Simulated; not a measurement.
# TiNi: reading a single point

```yaml
crystal:
  lattice:
    - [2.93088, 0.00000, 0.00000]
    - [-0.55596, 4.66248, 0.00000]
    - [0.00000, 0.00000, 4.18553]
  atoms:
    - { symbol: Ni, position: [0.94750, 0.80700, 0.25000] }
    - { symbol: Ni, position: [0.05250, 0.19300, 0.75000] }
    - { symbol: Ti, position: [0.52740, 0.27900, 0.25000] }
    - { symbol: Ti, position: [0.47260, 0.72100, 0.75000] }
```

Method: r2SCAN, no spin polarisation; PAW, plane waves to 500 eV, 10×6×7 Γ-centred mesh, fermi-dirac occupations (width 0.1 eV), atoms fixed.

- Electronic structure: It is a metal, with about 3.4 states/eV a cell as the mean within 0.25 eV of the Fermi level, mostly Ti d (56 %) and Ni d (29 %).
- Stress: The pressure is -9.6 GPa (compression positive), so with the atoms held at these fractions the cell would first shrink. The principal stresses -11.3, -9.4, -8.0 GPa differ, so its shape would change too.
- Forces: The largest is on Ti3 (and as large on other atoms): 0.63 eV/Å, components (0.47, -0.42, 0.00). It makes 107° with the line to a nearest neighbour, Ni2 at 2.52 Å.
- Charges: Bader charges in e: Ti +1.32, Ni -1.32. In the mean Ti gives up most and Ni takes most.
- Formation energy: -0.33 eV an atom against the elements' usual phases (free molecules for gases, crystals otherwise, with no correction for O₂ or N₂), so it is bound against them; other compounds may still compete. Relaxing would lower it.
- Contacts: Ni–Ti at 2.52 Å: least valence density 0.32 e/Å³ and ELF 0.23 there. Ni–Ni at 2.76 Å: least valence density 0.26 e/Å³ and ELF 0.38 there. Ti–Ti at 2.93 Å: least valence density 0.17 e/Å³ and ELF 0.18 there. Both are smooth PAW fields, read partly inside the augmentation spheres.

Origin: a database entry at a rescaled volume. Caveats: no spin polarisation, so a magnetic state may lie lower.

Cost: the run behind this (4 atoms in its input) needed 76 s of wall time on one thread (processor not recorded). The program was a development build.
